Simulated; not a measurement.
A plane-wave DFT run (scalar-relativistic PAW potentials unless the input names others): input and command.

```yaml
crystal:
  lattice:
    - [0.0, 2.3918032797, 2.3918032797]
    - [2.3918032797, 0.0, 2.3918032797]
    - [2.3918032797, 2.3918032797, 0.0]
  atoms:
    - { symbol: B, position: [0.25, 0.25, 0.25] }
    - { symbol: As, position: [0.0, 0.0, 0.0] }
basis:
  ecutwfc: 500
kpoints:
  mp_grid: { grid: [0, 10, 10] }
hamiltonian:
  xc: r2scan
scf:
  occupations: { method: gaussian, width: 0.02 }
  max_iter: 60
output:
  forces: true
  eigenvalues: true
  stress: true
```

```bash
dft run input.yaml --threads 1 --pin off --max-ram 2560MiB --backend cpu --events-out ev --progress --plain --runs-dir out
```

Task: What will the program do with this input?

Result: The program refuses it, because of a mesh with a zero (kpoints.mp_grid.grid: [10, 10, 10] → [0, 10, 10]). With the sound run's settings it is accepted.

Abridged log:
```
Error: invalid value for `kpoints.mp_grid.grid`: each dimension must be in 1..=255
```